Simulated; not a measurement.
Input and command of a calculation (plane waves; scalar-relativistic PAW potentials unless the input names others):

```yaml
crystal:
  lattice:
    - [-3.3221551005, 3.3221551005, 2.7064118875]
    - [3.3221551005, -3.3221551005, 2.7064118875]
    - [3.3221551005, 3.3221551005, -2.7064118875]
  atoms:
    - { symbol: Mn, position: [0.75, 0.75, 0.0], spin: 2.73 }
    - { symbol: Mn, position: [0.25, 0.25, 0.0], spin: 2.73 }
    - { symbol: Sn, position: [0.1649703545, 0.6649703545, 0.829940709] }
    - { symbol: Sn, position: [0.6649703545, 0.8350296455, 0.5] }
    - { symbol: Sn, position: [0.8350296455, 0.3350296455, 0.170059291] }
    - { symbol: Sn, position: [0.3350296455, 0.1649703545, 0.5] }
basis:
  ecutwfc: 420
kpoints:
  mp_grid: { grid: [12, 12, 12] }
hamiltonian:
  xc: rpbe
  hubbard: { sites: [{ species: Mn, l: d, u_eff: 1.0 }], double_counting: fll }
scf:
  occupations: { method: gaussian, width: 0.15 }
output:
  forces: true
  eigenvalues: true
  stress: true
magnetization:
  spin_polarized: true
```

```bash
dft run input.yaml --threads 1 --pin off --max-ram 2560MiB --backend cpu --events-out ev --progress --plain --runs-dir out
```

Abridged log:
```
Basis set: ecut = 420 eV, 2345 PW (Γ), exchange–correlation on 80×80×80 points (8 copies of the dense FFT grid, shifted against one another)
Bands: 55, of which v1, the nominal top of the filled ones, is band 43 counted from 1 (42 counted from 0)
Symmetry: 16 space group operations
k-points: 163 of 1728
SCF iter   1: F=—  HF=-31938.873693 eV  |F-HF|=—  |Δ(HF+E_count)|=         —  Δρ=7.15e-2 (↑5.47e-2 ↓7.15e-2) dr2=3.22e1  dr2_m=1.65e-1  M=4.422 μB ∫|m|=5.044 μB  β_m=0.30  ethr=3.10e-3  ⟨swp⟩=7.0  Hψ=71044  notcnv=0  defer=5
spin=Collinear: Kerker preconditioning applied to the charge; magnetization (m = ρ↑ − ρ↓) channel mixes plain (no charge-response kernel on spin).
SCF iter   2: F=—  HF=-31936.880941 eV  |F-HF|=—  |Δ(HF+E_count)|=    1.99e0  Δρ=2.89e-2 (↑2.86e-2 ↓2.89e-2) dr2=2.65e0  dr2_m=9.77e-2  M=4.886 μB ∫|m|=5.794 μB  β_m=1.00  ethr=3.10e-3  ⟨swp⟩=3.1  Hψ=39273  notcnv=0  defer=1243
SCF iter   3: F=—  HF=-31936.681162 eV  |F-HF|=—  |Δ(HF+E_count)|=   2.00e-1  Δρ=1.42e-2 (↑1.41e-2 ↓1.42e-2) dr2=1.87e0  dr2_m=7.15e-2  M=4.985 μB ∫|m|=6.189 μB  β_m=1.00  ethr=3.08e-3  ⟨swp⟩=2.2  Hψ=28585  notcnv=0  defer=1355
SCF iter   4: F=—  HF=-31936.270624 eV  |F-HF|=—  |Δ(HF+E_count)|=   4.11e-1  Δρ=1.01e-2 (↑1.01e-2 ↓6.84e-3) dr2=3.45e-2  dr2_m=6.66e-2  M=5.157 μB ∫|m|=6.519 μB  β_m=1.00  ethr=2.17e-3  ⟨swp⟩=2.9  Hψ=25153  notcnv=0  defer=1356
SCF iter   5: F=—  HF=-31936.278199 eV  |F-HF|=—  |Δ(HF+E_count)|=   7.58e-3  Δρ=4.99e-3 (↑2.42e-3 ↓4.99e-3) dr2=5.59e-2  dr2_m=5.99e-3  M=5.238 μB ∫|m|=6.658 μB  β_m=1.00  ethr=4.01e-5  ⟨swp⟩=2.4  Hψ=36643  notcnv=0  defer=1286
SCF iter   6: F=—  HF=-31936.311283 eV  |F-HF|=—  |Δ(HF+E_count)|=   3.31e-2  Δρ=1.83e-3 (↑1.83e-3 ↓1.67e-3) dr2=6.03e-3  dr2_m=1.72e-3  M=5.273 μB ∫|m|=6.720 μB  β_m=0.30  ethr=4.01e-5  ⟨swp⟩=2.0  Hψ=31529  notcnv=0  defer=1286
Mixer restart at iter 6: flushing history
spin-set hold released at iteration 6 (site moments contracting): the magnetisation degrees of freedom join the quasi-Newton model from the next iteration; the mixer history was flushed
SCF iter   7: F=—  HF=-31936.346941 eV  |F-HF|=—  |Δ(HF+E_count)|=   3.57e-2  Δρ=2.60e-3 (↑2.60e-3 ↓1.75e-3) dr2=4.47e-3  dr2_m=4.34e-3  M=5.308 μB ∫|m|=6.763 μB  β_m=0.60  ethr=7.01e-6  ⟨swp⟩=2.5  Hψ=31447  notcnv=0  defer=1286
SCF iter   8: F=—  HF=-31936.394680 eV  |F-HF|=—  |Δ(HF+E_count)|=   4.77e-2  Δρ=4.02e-3 (↑6.11e-4 ↓4.02e-3) dr2=2.61e-2  dr2_m=3.75e-3  M=5.436 μB ∫|m|=6.921 μB  β_m=0.65  ethr=5.19e-6  ⟨swp⟩=2.1  Hψ=32300  notcnv=0  defer=1286
SCF iter   9: F=—  HF=-31936.394118 eV  |F-HF|=—  |Δ(HF+E_count)|=   5.62e-4  Δρ=3.11e-3 (↑3.11e-3 ↓5.68e-4) dr2=6.87e-3  dr2_m=3.52e-3  M=5.458 μB ∫|m|=6.950 μB  β_m=0.73  ethr=5.19e-6  ⟨swp⟩=2.0  Hψ=33416  notcnv=0  defer=1290
SCF iter  10: F=—  HF=-31936.394079 eV  |F-HF|=—  |Δ(HF+E_count)|=   3.94e-5  Δρ=9.91e-4 (↑9.91e-4 ↓6.33e-4) dr2=2.48e-4  dr2_m=6.77e-4  M=5.485 μB ∫|m|=6.983 μB  β_m=0.77  ethr=5.19e-6  ⟨swp⟩=2.1  Hψ=25496  notcnv=0  defer=1293
SCF iter  11: F=—  HF=-31936.394158 eV  |F-HF|=—  |Δ(HF+E_count)|=   7.91e-5  Δρ=3.46e-4 (↑3.46e-4 ↓2.49e-4) dr2=3.44e-5  dr2_m=9.13e-5  M=5.500 μB ∫|m|=7.002 μB  β_m=0.89  ethr=2.88e-7  ⟨swp⟩=2.0  Hψ=29478  notcnv=0  defer=1293
SCF iter  12: F=—  HF=-31936.394195 eV  |F-HF|=—  |Δ(HF+E_count)|=   3.70e-5  Δρ=1.01e-4 (↑1.01e-4 ↓4.55e-5) dr2=6.21e-6  dr2_m=4.81e-6  M=5.508 μB ∫|m|=7.012 μB  β_m=0.94  ethr=4.00e-8  ⟨swp⟩=2.5  Hψ=32088  notcnv=0  defer=1293
SCF iter  13: F=—  HF=-31936.394197 eV  |F-HF|=—  |Δ(HF+E_count)|=   2.42e-6  Δρ=3.46e-5 (↑2.48e-5 ↓3.46e-5) dr2=5.14e-6  dr2_m=5.37e-8  M=5.511 μB ∫|m|=7.015 μB  β_m=0.97  ethr=7.22e-9  ⟨swp⟩=2.0  Hψ=30814  notcnv=0  defer=1293
SCF iter  14: F=-31936.394197 eV  HF=-31936.394197 eV  |F-HF|=1.31e-8  |Δ(HF+E_count)|=   4.01e-7  Δρ=2.06e-6 (↑2.06e-6 ↓1.67e-6) dr2=1.77e-8  dr2_m=8.22e-10  M=5.511 μB ∫|m|=7.015 μB  ethr=1.16e-10  ⟨swp⟩=10.7  Hψ=88326  notcnv=0
SCF 1 converged in 14 iterations: F = -31936.394197 eV  dr2 = 1.77e-8
SCF converged after 14 iterations
Magnetization: 5.5113 μB (45.7556 up, 40.2444 down)
Absolute magnetization: 7.0348 μB (∫|ρ↑−ρ↓|, with the PAW one-centre terms)
Spin contamination: 0.6302 ħ² per cell (⟨S²⟩ above its minimum at these occupations)
Per-site moments (μB) at R_I (Å): [(3.02712813, 1.11639490), (3.02712813, 1.11639490), (-0.08955032, 1.16584284), (-0.08955032, 1.16584284), (-0.08955032, 1.16584284), (-0.08955032, 1.16584284)]
Free energy (F): -31936.394197 eV
Harris-Foulkes:  -31936.394197 eV  (|F-HF|=1.31e-8)
Internal energy: -31936.353756 eV  (E = F + TS)
E sigma→0 (E₀):  -31936.373976 eV
Entropy (-TS):   -0.040441 eV (-6.740 meV/atom)
Fermi energy:    14.037508 eV
--- Forces (eV/Å), atoms counted from 1 ---
  atom   1  Mn     0.00000000     0.00000000     0.00000000
  atom   2  Mn     0.00000000     0.00000000     0.00000000
  atom   3  Sn    -0.06404176    -0.06404176     0.00000000
  atom   4  Sn     0.06404176    -0.06404176     0.00000000
  atom   5  Sn     0.06404176     0.06404176     0.00000000
  atom   6  Sn    -0.06404176     0.06404176     0.00000000
--- Stress (GPa, compression-positive) ---
        6.206863       0.000000       0.000000
        0.000000       6.206863       0.000000
        0.000000       0.000000       6.108010
  P = ⅓ Tr σ = 6.1739 GPa (61.739 kbar)
Occupation matrices written to <dir>
```

Apart from outputs and empty bands, the input differs from a reference run on usual settings in hamiltonian.xc: "pbe" → "rpbe"; hamiltonian.hubbard: not typed → {"sites": [{"species": "Mn", "l": "d", "u_eff": 1.0}], "double_counting": "fll"}. The reference, at the same geometry (not necessarily relaxed), gave pressure -0.05 GPa, largest force 0.020 eV/Å, no gap on the mesh. This run converged in 14 SCF iterations (reference: 13) with a total energy on another zero, pressure 6.17 GPa, largest force 0.091 eV/Å, no gap on the mesh.

The run took 68 s on 1 thread of AMD EPYC 9R45 96-Core Processor (Zen 5) (shared host), peak memory 2.1 GiB.